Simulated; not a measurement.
# Orbital-resolved density of states of Sn

```yaml
crystal:
  lattice:
    - [-2.94014, 2.94014, 1.59930]
    - [2.94014, -2.94014, 1.59930]
    - [2.94014, 2.94014, -1.59930]
  atoms:
    - { symbol: Sn, position: [0.75000, 0.25000, 0.50000] }
    - { symbol: Sn, position: [0.00000, 0.00000, 0.00000] }
```

Atoms are numbered in the order listed.

The cell is the one relaxed in the Materials Project (mp-84), not relaxed further here; entries there can be hypothetical.

No spin–orbit coupling, which matters for the heavy atoms here.

These are results of DFT, r2SCAN, all-electron LAPW, scalar-relativistic, not measurements.

The runs use a Γ-centred 12×12×12 k mesh, Fermi–Dirac smearing of 0.05 eV, basis error target 0.25 meV/atom, no spin polarisation.

States per eV for one atom of each kind, in 0.4 eV bins named by their centres, from the Fermi level, projected on a minimal set of Löwdin-orthogonalised atomic shells; orbitals are real harmonics on the Cartesian axes, equal curves share a column, and empty bins are left out, as is all above 2.9 eV, near the top of the computed bands.

Sn1 5p:

```
# E all pz px=py
-11.1 0.02 0.01 0.01
-10.7 0.05 0.02 0.01
-10.3 0.06 0.02 0.02
-9.9 0.08 0.03 0.03
-9.5 0.09 0.03 0.03
-9.1 0.10 0.03 0.03
-8.7 0.11 0.04 0.04
-8.3 0.12 0.04 0.04
-7.9 0.12 0.04 0.04
-7.5 0.13 0.05 0.04
-7.1 0.13 0.04 0.05
-6.7 0.09 0.02 0.03
-6.3 0.08 0.02 0.03
-5.9 0.09 0.03 0.03
-5.5 0.12 0.05 0.04
-5.1 0.08 0.03 0.03
-4.7 0.09 0.02 0.04
-4.3 0.13 0.01 0.06
-3.9 0.23 0.07 0.08
-3.5 0.38 0.16 0.11
-3.1 0.38 0.14 0.12
-2.7 0.38 0.13 0.13
-2.3 0.41 0.12 0.15
-1.9 0.52 0.15 0.19
-1.5 0.64 0.20 0.22
-1.1 0.48 0.15 0.17
-0.7 0.43 0.14 0.14
-0.3 0.39 0.14 0.12
0.1 0.35 0.13 0.11
0.5 0.37 0.14 0.12
0.9 0.36 0.13 0.12
1.3 0.30 0.12 0.09
1.7 0.34 0.14 0.10
2.1 0.39 0.15 0.12
2.5 0.42 0.14 0.14
```

Sn1 5s:

```
# E all
-11.5 0.02
-11.1 0.08
-10.7 0.10
-10.3 0.12
-9.9 0.14
-9.5 0.16
-9.1 0.17
-8.7 0.19
-8.3 0.22
-7.9 0.28
-7.5 0.33
-7.1 0.38
-6.7 0.20
-6.3 0.16
-5.9 0.17
-5.5 0.19
-5.1 0.13
-4.7 0.10
-4.3 0.08
-3.9 0.07
-3.5 0.07
-3.1 0.07
-2.7 0.07
-2.3 0.05
-1.9 0.05
-1.5 0.06
-1.1 0.05
-0.7 0.06
-0.3 0.06
0.1 0.07
0.5 0.08
0.9 0.09
1.3 0.08
1.7 0.08
2.1 0.09
2.5 0.10
```

The run behind this (2 atoms in its input) took 88 s of wall time on one thread (processor not recorded). Command: `dft run input.yaml --threads 1 --pin off --max-ram 2048MiB --backend cpu --events-out ev --progress --plain --runs-dir out`. The program was a development build.
